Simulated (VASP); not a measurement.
A run of VASP 6.6.1:

The input INCAR:

```
PREC = Accurate
ENCUT = 520
EDIFF = 1E-7
ISMEAR = 0
SIGMA = 0.1
LREAL = False
LASPH = True
NELM = 120
ALGO = Normal
ISIF = 3
LWAVE = False
LCHARG = False
GGA = PE
IBRION = 2
NSW = 60
EDIFFG = -0.005
POTIM = 0.3
KPAR = 4
```

The input KPOINTS:

```
regular mesh
0
Gamma
  4 4 5
```

Contents of POSCAR:

```
Ti5Si3                                  
1.0
    7.4708634026      0.0000000000     -0.0000000000
   -3.7354317013      6.4699574956     -0.0000000000
   -0.0000000000     -0.0000000000      5.1292755885
  Ti              Si            
    10     6
Direct
     0.3333333300000021    0.6666666699999979    0.0000000000000000
     0.6666666699999979    0.3333333300000021    0.5000000000000000
     0.6666666699999979    0.3333333300000021    0.0000000000000000
     0.3333333300000021    0.6666666699999979    0.5000000000000000
     0.2503791014115634    0.0000000000000000    0.2500000000000000
     0.2503791014115668    0.2503791014115703    0.7500000000000000
     0.0000000000000034    0.2503791014115703    0.2500000000000000
     0.7496208985884367    0.0000000000000000    0.7500000000000000
     0.7496208985884332    0.7496208985884298    0.2500000000000000
     0.9999999999999964    0.7496208985884298    0.7500000000000000
     0.6081305206488907    0.0000000000000000    0.2500000000000000
     0.6081305206488909    0.6081305206488915    0.7500000000000000
     0.0000000000000004    0.6081305206488915    0.2500000000000000
     0.3918694793511094    0.0000000000000000    0.7500000000000000
     0.3918694793511090    0.3918694793511087    0.2500000000000000
     0.9999999999999997    0.3918694793511087    0.7500000000000000
```

Potentials or basis: VASP PAW PBE potentials, release 64 (Ti_sv, Si).

Command:

```sh
$ cat potpaw_PBE.64/Ti_sv/POTCAR potpaw_PBE.64/Si/POTCAR > POTCAR
$ mpirun -np 4 vasp_std > vasp.out
```

Hardware: 4 MPI ranks on Intel(R) Xeon(R) Platinum 8259CL CPU @ 2.50GHz (Skylake/Cascade Lake), with other jobs on the host.

How long does it take, and how much memory?

Wall time 3.6 min on 4 MPI ranks on Intel(R) Xeon(R) Platinum 8259CL CPU @ 2.50GHz (Skylake/Cascade Lake), with other jobs on the host, peak memory 0.47 GiB a rank. Counts: scf iterations 28, k points 12, ion steps 2.
